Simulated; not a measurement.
A run of the program:

The input input.yaml:

```yaml
crystal:
  lattice:
    - [2.4153734936, 0.0, 0.0]
    - [1.2012560615, 2.3586740141, 0.0]
    - [0.0072576999, -0.0001609533, 4.2730867543]
  atoms:
    - { symbol: Fe, position: [0.13699537, 0.22948466, 0.2499991] }
    - { symbol: Fe, position: [0.86300463, 0.77051534, 0.7500009] }
kpoints:
  mp_grid: { grid: [12, 11, 6] }
scf:
  occupations: { method: fermi_dirac, width: 0.05 }
hamiltonian:
  xc: pbesol
  pseudopotentials: { kind: all_electron, lapw: { basis_error: 0.001 } }
output:
  forces: true
  stress: true
  eigenvalues: true
```

Potentials or basis: all-electron LAPW, scalar-relativistic.

Command:

```sh
$ dft run input.yaml --threads 2 --pin off --max-ram 6144MiB --backend cpu --events-out ev --progress --plain --runs-dir out
```

Hardware: 2 threads of Intel(R) Xeon(R) Processor @ 2.50GHz (Skylake/Cascade Lake) (shared host).

Q: Estimate the wall time of this run.

A: Wall time 69 s on 2 threads of Intel(R) Xeon(R) Processor @ 2.50GHz (Skylake/Cascade Lake) (shared host), peak memory 0.81 GiB. Counts: scf iterations 8, plane waves 333, k points 398, bands 20.
